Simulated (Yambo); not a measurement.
# KNbO3 (Pm-3m) in Yambo: a series of runs

Runs on KNbO3. Level: PBEsol. Tasks: optical spectrum.

All numbers are computed with Yambo 5.3.0; they aren't measurements. Logs are shortened: lines on timing, memory, paths and dates and some standing lists are left out, and cuts for length are marked.

## (1) The crystal as given

It takes space group Pm-3m (No. 221, cubic). The conventional cell has a = 4.029 Å, b = 4.029 Å, c = 4.029 Å, α = 90.00°, β = 90.00°, γ = 90.00°. Nb (site symmetry m-3m) has 6 O at 2.01 Å as nearest neighbours. K (site symmetry m-3m) is surrounded by 12 O at 2.85 Å. O (site symmetry 4/mmm) has 2 Nb at 2.01 Å as nearest neighbours.

Measurements of this composition are mostly on another form, of space group No. 38.

## (2) Optical spectrum, PBEsol

Contents of optics3.in:

```
optics
chi
Chimod= "IP"
% BndsRnXd
 1 | 40 |
%
% LongDrXd
 1 | 1 | 0 |
%
% QpntsRXd
 1 | 1 |
%
% EnRngeXd
 0 | 20 | eV
%
% DmRngeXd
 0.2 | 0.2 | eV
%
ETStpsXd= 150
```

Contents of scf.in:

```
&CONTROL
  calculation = 'scf'
  prefix = 'pwscf'
  outdir = './tmp'
  pseudo_dir = './pseudo'
/
&SYSTEM
  ibrav = 0
  A = 4.02918278
  nat = 5
  ntyp = 3
  ecutwfc = 59
  nbnd = 28
  occupations = 'smearing'
  smearing = 'fd'
  degauss = 0.00367493
  force_symmorphic = .true.
/
&ELECTRONS
  conv_thr = 1d-09
  electron_maxstep = 120
  mixing_beta = 0.5
/
ATOMIC_SPECIES
Nb    92.9064 Nb.upf
K     39.0983 K.upf
O     15.9990 O.upf
CELL_PARAMETERS alat
   1.0000000000    0.0000000000    0.0000000000
   0.0000000000    1.0000000000    0.0000000000
   0.0000000000    0.0000000000    1.0000000000
ATOMIC_POSITIONS alat
Nb     0.5000000000    0.5000000000    0.5000000000
K      0.0000000000    0.0000000000    0.0000000000
O      0.5000000000    0.5000000000    0.0000000000
O      0.5000000000    0.0000000000    0.5000000000
O      0.0000000000    0.5000000000    0.5000000000
K_POINTS automatic
6 6 6 0 0 0
```

Contents of nscf.in:

```
&CONTROL
  calculation = 'nscf'
  prefix = 'pwscf'
  outdir = './tmp'
  pseudo_dir = './pseudo'
/
&SYSTEM
  ibrav = 0
  A = 4.02918278
  nat = 5
  ntyp = 3
  ecutwfc = 59
  nbnd = 40
  occupations = 'fixed'
  force_symmorphic = .true.
/
&ELECTRONS
  conv_thr = 1d-08
  diago_full_acc = .true.
  diago_thr_init = 1d-06
/
ATOMIC_SPECIES
Nb    92.9064 Nb.upf
K     39.0983 K.upf
O     15.9990 O.upf
CELL_PARAMETERS alat
   1.0000000000    0.0000000000    0.0000000000
   0.0000000000    1.0000000000    0.0000000000
   0.0000000000    0.0000000000    1.0000000000
ATOMIC_POSITIONS alat
Nb     0.5000000000    0.5000000000    0.5000000000
K      0.0000000000    0.0000000000    0.0000000000
O      0.5000000000    0.5000000000    0.0000000000
O      0.5000000000    0.0000000000    0.5000000000
O      0.0000000000    0.5000000000    0.5000000000
K_POINTS automatic
6 6 6 0 0 0
```

Potentials or basis: PseudoDojo 0.4.1 SR PBEsol standard.

The run is started by

```bash
$ OMP_NUM_THREADS=1 pw.x -in scf.in > scf.out
$ OMP_NUM_THREADS=1 pw.x -in nscf.in > nscf.out
$ cd tmp/pwscf.save; p2y; mv SAVE ../..; cd ../..
$ OMP_NUM_THREADS=1 yambo
$ OMP_NUM_THREADS=1 yambo -F optics3.in -J optics3 -C optics3_out
```

Yambo's report:

```text
[... sections 02.01 to 02.04 as in the set-up run ...]

  [02.05] Energies & Occupations
  ==============================

  [X] === General ===
  [X] Electronic Temperature                        :  0.000000  0.000000 [eV K]
  [X] Bosonic    Temperature                        :  0.000000  0.000000 [eV K]
  [X] Finite Temperature mode                       : no
  [X] El. density                                   :  0.61152E+24 [cm-3]
  [X] Fermi Level                                   :  8.095348 [eV]

  [X] === Gaps and Widths ===
  [X] Conduction Band Min                           :  1.464619 [eV]
  [X] Valence Band Max                              :  0.000000 [eV]
  [X] Filled Bands                                  :  20
  [X] Empty Bands                                   :   21   40
  [X] Direct Gap                                    :  2.132267 [eV]
  [X] Direct Gap localized at k                     :  1
  [X] Indirect Gap                                  :  1.464619 [eV]
  [X] Indirect Gap between kpts                     :  20   1
  [X] Last valence band width                       :  0.920477 [eV]
  [X] 1st conduction band width                     :  3.747866 [eV]

 [03] Transferred momenta grid and indexing
 ==========================================

 IBZ Q-points                                      :  20
 BZ  Q-points                                      :  216

 K/Q-points units:
 rlu = crystal or reduced units; cc = cartesian coordinates; iku = interal k-units

 Q [ 1]         [rlu]:  0.000000  0.000000  0.000000
 Q [ 2]         [rlu]:  0.000000  0.000000  0.166667
 Q [ 3]         [rlu]:  0.000000  0.000000  0.333333
 Q [ 4]         [rlu]:  0.000000  0.000000 -0.500000
 Q [ 5]         [rlu]:  0.000000  0.166667  0.166667
 Q [ 6]         [rlu]:  0.000000  0.166667  0.333333
 Q [ 7]         [rlu]:  0.000000  0.166667 -0.500000
 Q [ 8]         [rlu]:  0.000000  0.333333  0.333333
 Q [ 9]         [rlu]:  0.000000  0.333333 -0.500000
 Q [10]         [rlu]:  0.000000 -0.500000 -0.500000
 Q [11]         [rlu]:  0.166667  0.166667  0.166667
 Q [12]         [rlu]:  0.166667  0.166667  0.333333
 Q [13]         [rlu]:  0.166667  0.166667 -0.500000
 Q [14]         [rlu]:  0.166667  0.333333  0.333333
 Q [15]         [rlu]:  0.166667  0.333333 -0.500000
 Q [16]         [rlu]:  0.166667 -0.500000 -0.500000
 Q [17]         [rlu]:  0.333333  0.333333  0.333333
 Q [18]         [rlu]:  0.333333  0.333333 -0.500000
 Q [19]         [rlu]:  0.333333 -0.500000 -0.500000
 Q [20]         [rlu]: -0.500000 -0.500000 -0.500000

 [04] Dipoles
 ============

  [04.01] Setup: observables and procedures
  =========================================

  [WARNING] [x,Vnl] slows the Dipoles computation. To neglect it rename the ns.kb_pp file
  [WF-Oscillators/G space/Transverse up loader] Normalization (few states)  min/max  :  0.36196E-17   1.0000

  [WR./optics3//ndb.dipoles]------------------------------------------------------
   Brillouin Zone Q/K grids (IBZ/BZ)                :   20  216   20  216
   RL vectors                                       :   4337 [WF]
   Fragmentation                                    : yes
   Electronic Temperature                           :  0.000000 [K]
   Bosonic    Temperature                           :  0.000000 [K]
   DIP band range                                   :    1   40
   DIP band range limits                            :  20  21
   DIP e/h energy range                             : -1.000000 -1.000000 [eV]
   RL vectors in the sum                            :   4337
   [r,Vnl] included                                 : yes
   Bands ordered                                    : yes
   Direct v evaluation                              : no
   Approach used                                    : G-space v
   Dipoles computed                                 : R V P [G-space]
   Wavefunctions                                    : Perdew, Burke & Ernzerhof SOL(X)+Perdew, Burke & Ernzerhof SOL(C)

  [WARNING] [r,Vnl^pseudo] included in position and velocity dipoles.

  [WARNING] In case H contains other non local terms, these are neglected

 [05] Optics
 ===========

 [X-CG] R(p) Tot o/o(of R):    5744   86400     100
```

Wall time 53 s (1 thread of Arm Neoverse V2, shared host); peak memory 0.24 GiB.

What came out:

```yaml
Band_gap_on_the_k_mesh_mean-field_level: 1.46 eV, indirect (least direct gap 2.13 eV)
Electronic_dielectric_constant_along_the_field: 6.72
```

Dielectric function (along the field direction of the input):
| energy (eV) | real part | imaginary part |
| --- | --- | --- |
| 0.27 | 6.75 | 0.26 |
| 0.67 | 6.89 | 0.29 |
| 1.21 | 7.34 | 0.41 |
| 1.74 | 8.43 | 0.89 |
| 2.28 | 8.64 | 4.64 |
| 2.68 | 6.37 | 2.70 |
| 3.22 | 9.90 | 4.23 |
| 3.76 | 2.46 | 8.72 |
| 4.30 | 4.79 | 4.13 |
| 4.70 | 3.05 | 8.45 |
| 5.23 | -0.63 | 4.21 |
| 5.77 | 1.61 | 2.44 |
| 6.31 | 1.89 | 1.76 |
| 6.85 | 3.32 | 3.58 |
| 7.25 | 1.45 | 3.03 |
| 7.79 | 1.91 | 3.98 |
| 8.32 | 1.29 | 2.48 |
| 8.86 | 1.61 | 2.82 |
| 9.26 | 2.07 | 2.63 |
| 9.80 | 1.03 | 4.41 |
| 10.34 | -0.20 | 2.84 |
| 10.87 | -0.09 | 2.08 |
| 11.28 | 0.42 | 1.74 |
| 11.81 | 0.60 | 1.86 |
| 12.35 | 0.81 | 1.81 |
| 12.89 | 0.87 | 1.87 |
| 13.42 | 0.49 | 1.70 |
| 13.83 | 0.43 | 1.79 |
| 14.36 | 0.39 | 1.11 |
| 14.90 | 0.85 | 0.99 |
| 15.44 | 0.86 | 1.22 |
| 15.84 | 0.93 | 0.93 |
| 16.38 | 1.14 | 1.11 |
| 16.91 | 1.24 | 1.24 |
| 17.45 | 1.31 | 1.38 |
| 17.85 | 1.23 | 1.28 |
| 18.39 | 1.41 | 1.12 |
| 18.93 | 1.85 | 1.53 |
| 19.46 | 1.85 | 2.18 |
| 20.00 | 1.36 | 2.55 |

Caveat: spectra need much finer meshes, so this one isn't converged; independent-particle spectra lack excitons. Expect the measured gap to be larger: semilocal functionals such as PBEsol lack the derivative discontinuity.

## (3) Optical spectrum, PBEsol

Contents of optics4.in:

```
optics
chi
Chimod= "HARTREE"
% BndsRnXd
 1 | 40 |
%
NGsBlkXd= 1 Ry
% LongDrXd
 0 | 0 | 1 |
%
% QpntsRXd
 1 | 1 |
%
% EnRngeXd
 0 | 15 | eV
%
% DmRngeXd
 0.1 | 0.1 | eV
%
ETStpsXd= 300
```

scf.in is that of step 2.

nscf.in is that of step 2.

Potentials or basis: PseudoDojo 0.4.1 SR PBEsol standard.

The run is started by

```bash
$ OMP_NUM_THREADS=1 pw.x -in scf.in > scf.out
$ OMP_NUM_THREADS=1 pw.x -in nscf.in > nscf.out
$ cd tmp/pwscf.save; p2y; mv SAVE ../..; cd ../..
$ OMP_NUM_THREADS=1 yambo
$ OMP_NUM_THREADS=1 yambo -F optics4.in -J optics4 -C optics4_out
```

Yambo's report:

```text
[... sections 02.01 to 02.04 as in the set-up run ...]

  [02.05] Energies & Occupations
  ==============================

  [X] === General ===
  [X] Electronic Temperature                        :  0.000000  0.000000 [eV K]
  [X] Bosonic    Temperature                        :  0.000000  0.000000 [eV K]
  [X] Finite Temperature mode                       : no
  [X] El. density                                   :  0.61152E+24 [cm-3]
  [X] Fermi Level                                   :  8.095348 [eV]

  [X] === Gaps and Widths ===
  [X] Conduction Band Min                           :  1.464619 [eV]
  [X] Valence Band Max                              :  0.000000 [eV]
  [X] Filled Bands                                  :  20
  [X] Empty Bands                                   :   21   40
  [X] Direct Gap                                    :  2.132267 [eV]
  [X] Direct Gap localized at k                     :  1
  [X] Indirect Gap                                  :  1.464619 [eV]
  [X] Indirect Gap between kpts                     :  20   1
  [X] Last valence band width                       :  0.920477 [eV]
  [X] 1st conduction band width                     :  3.747866 [eV]

 [03] Transferred momenta grid and indexing
 ==========================================

 IBZ Q-points                                      :  20
 BZ  Q-points                                      :  216

 K/Q-points units:
 rlu = crystal or reduced units; cc = cartesian coordinates; iku = interal k-units

 Q [ 1]         [rlu]:  0.000000  0.000000  0.000000
 Q [ 2]         [rlu]:  0.000000  0.000000  0.166667
 Q [ 3]         [rlu]:  0.000000  0.000000  0.333333
 Q [ 4]         [rlu]:  0.000000  0.000000 -0.500000
 Q [ 5]         [rlu]:  0.000000  0.166667  0.166667
 Q [ 6]         [rlu]:  0.000000  0.166667  0.333333
 Q [ 7]         [rlu]:  0.000000  0.166667 -0.500000
 Q [ 8]         [rlu]:  0.000000  0.333333  0.333333
 Q [ 9]         [rlu]:  0.000000  0.333333 -0.500000
 Q [10]         [rlu]:  0.000000 -0.500000 -0.500000
 Q [11]         [rlu]:  0.166667  0.166667  0.166667
 Q [12]         [rlu]:  0.166667  0.166667  0.333333
 Q [13]         [rlu]:  0.166667  0.166667 -0.500000
 Q [14]         [rlu]:  0.166667  0.333333  0.333333
 Q [15]         [rlu]:  0.166667  0.333333 -0.500000
 Q [16]         [rlu]:  0.166667 -0.500000 -0.500000
 Q [17]         [rlu]:  0.333333  0.333333  0.333333
 Q [18]         [rlu]:  0.333333  0.333333 -0.500000
 Q [19]         [rlu]:  0.333333 -0.500000 -0.500000
 Q [20]         [rlu]: -0.500000 -0.500000 -0.500000

 [04] Dipoles
 ============

  [04.01] Setup: observables and procedures
  =========================================

  [WARNING] [x,Vnl] slows the Dipoles computation. To neglect it rename the ns.kb_pp file
  [WF-Oscillators/G space/Transverse up loader] Normalization (few states)  min/max  :  0.36196E-17   1.0000

  [WR./optics4//ndb.dipoles]------------------------------------------------------
   Brillouin Zone Q/K grids (IBZ/BZ)                :   20  216   20  216
   RL vectors                                       :   4337 [WF]
   Fragmentation                                    : yes
   Electronic Temperature                           :  0.000000 [K]
   Bosonic    Temperature                           :  0.000000 [K]
   DIP band range                                   :    1   40
   DIP band range limits                            :  20  21
   DIP e/h energy range                             : -1.000000 -1.000000 [eV]
   RL vectors in the sum                            :   4337
   [r,Vnl] included                                 : yes
   Bands ordered                                    : yes
   Direct v evaluation                              : no
   Approach used                                    : G-space v
   Dipoles computed                                 : R V P [G-space]
   Wavefunctions                                    : Perdew, Burke & Ernzerhof SOL(X)+Perdew, Burke & Ernzerhof SOL(C)

  [WARNING] [r,Vnl^pseudo] included in position and velocity dipoles.

  [WARNING] In case H contains other non local terms, these are neglected

 [05] Optics
 ===========

 [X-CG] R(p) Tot o/o(of R):    5744   86400     100
```

It took 55 s on 1 thread of Arm Neoverse V2, shared host; peak memory 0.35 GiB.

What came out:

* Band gap on the k mesh, mean-field level: 1.46 eV, indirect (least direct gap 2.13 eV)
* Electronic dielectric constant along the field: 6.70
* Electronic dielectric constant along the field, independent particles: 6.73

Dielectric function (along the field direction of the input):
```tsv
energy (eV)	real part	imaginary part
0.25	6.73	0.13
0.75	6.92	0.15
1.25	7.39	0.21
1.76	8.56	0.47
2.26	10.04	5.57
2.76	6.68	1.46
3.26	11.47	3.02
3.76	2.46	10.92
4.31	6.08	2.85
4.82	0.78	9.67
5.32	-1.69	3.62
5.82	1.77	2.54
6.32	1.46	1.13
6.82	3.73	3.29
7.32	1.37	2.19
7.88	0.68	4.71
8.38	1.03	2.11
8.88	1.08	2.69
9.38	2.81	2.37
9.88	0.34	4.79
10.38	-0.50	2.31
10.89	-0.60	1.87
11.44	0.38	1.61
11.94	0.22	1.57
12.44	0.63	1.77
12.94	0.95	1.74
13.44	0.48	1.58
13.95	0.04	2.00
14.45	0.21	1.08
15.00	0.97	0.96
```

Caveat: spectra need much finer meshes, so this one isn't converged; these spectra lack excitons. A k mesh can miss the band edges.

(Continued in part 2 of 2.)
